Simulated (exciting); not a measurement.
TaRu: single point with LDA

The system is TaRu.

```
Ta Ru
1.0
     3.05300    0.00000    0.00000
     0.00000    3.05300    0.00000
     0.00000    0.00000    3.38900
Ta Ru
1 1
Cartesian
  1.5265 1.5265 1.6945
  0.0000 0.0000 0.0000
```

```
Program                                  : exciting sodium
Task                                     : single point
Functional                               : LDA
Potentials or basis                      : all-electron LAPW+lo, shipped species files, valence relativity iora*
rgkmax                                   : 9
k mesh                                   : 9 × 9 × 8
Occupations                              : gaussian, width 0.05 eV
Spin                                     : no spin polarisation
outputlevel                              : low
gmaxvr (cutoff of density and potential) : 14 1/bohr
lmaxapw (and lmaxmat)                    : 10
lmaxvr                                   : 8
nempty                                   : 18
Valence relativity                       : iora*
epsengy                                  : 1e-05 Ha
epspot                                   : 1e-05 Ha
maxscl                                   : 60
Muffin-tin radii                         : Ta 2.3, Ru 2.3 bohr
```

```
Band gap on the k mesh : none (metal or under the smearing width)
```

Levels at points of the mesh, in eV from the Fermi level:
| k point | band 19 | band 20 | band 21 | band 22 | band 23 | band 24 |
| --- | --- | --- | --- | --- | --- | --- |
| (0.00, 0.00, 0.00) | -2.41 | -2.41 | -1.55 | 0.38 | 1.72 | 4.26 |
| (0.00, 0.00, 0.50) | -2.56 | -1.84 | -1.84 | -0.86 | 0.01 | 0.74 |

Wall time 2.3 min on 1 thread of Arm Neoverse V1, with other jobs on the host, peak memory 0.13 GiB.

Caveat: the log's total energy holds no entropy term; the free energy is that total less TS from the occupations. The run has no spin-orbit coupling, so splittings on Ta are missing.
